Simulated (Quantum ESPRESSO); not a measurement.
CaSi2:

```xyz
3
Lattice="3.8500 0.0000 0.0000 -1.9250 3.3342 0.0000 0.0000 0.0000 5.2000" Properties=species:S:1:pos:R:3 pbc="T T T"
Ca    0.0000    0.0000    0.0000
Si    1.9250    1.1114    3.1200
Si    0.0000    2.2228    2.0800
```

Measurements of this composition are mostly on another form, of space group No. 166.

Base run:

- Program: Quantum ESPRESSO 7.5
- Functional: rev-vdW-DF2
- Potentials or basis: PseudoDojo 0.4.1 SR PBE standard
- Cutoff: 925 eV
- Density cutoff: 3701 eV
- k mesh: 8 × 8 × 5
- Occupations: fermi-dirac, width 0.05 eV
- Spin: no spin polarisation

Its results: band gap on the k mesh none (metal or under the smearing width); pressure -1.7 GPa; largest force 0.716 eV/Å.

Task: The run is repeated on the same cell with these changes: functional from rev-vdW-DF2 to LDA; potentials or basis from PseudoDojo 0.4.1 SR PBE standard to PseudoDojo 0.4.1 SR LDA stringent; cutoff from 925 eV to 980 eV; density cutoff from 3701 eV to 3918 eV. What comes out?

Result: Band gap on the k mesh none (metal or under the smearing width); pressure -4.9 GPa; largest force 0.855 eV/Å.

Caveats: some levels on the path didn't converge; the potentials were made for another functional, which shifts forces and pressure (some runs).

Wall-clock times with 3 atoms in the input: LDA band structure, 2.3 min; rev-vdW-DF2 band structure, 4.2 min. They ran on one thread of Arm Neoverse V1. Each time covers all that its run computed. The hosts were shared, so the times are rough.
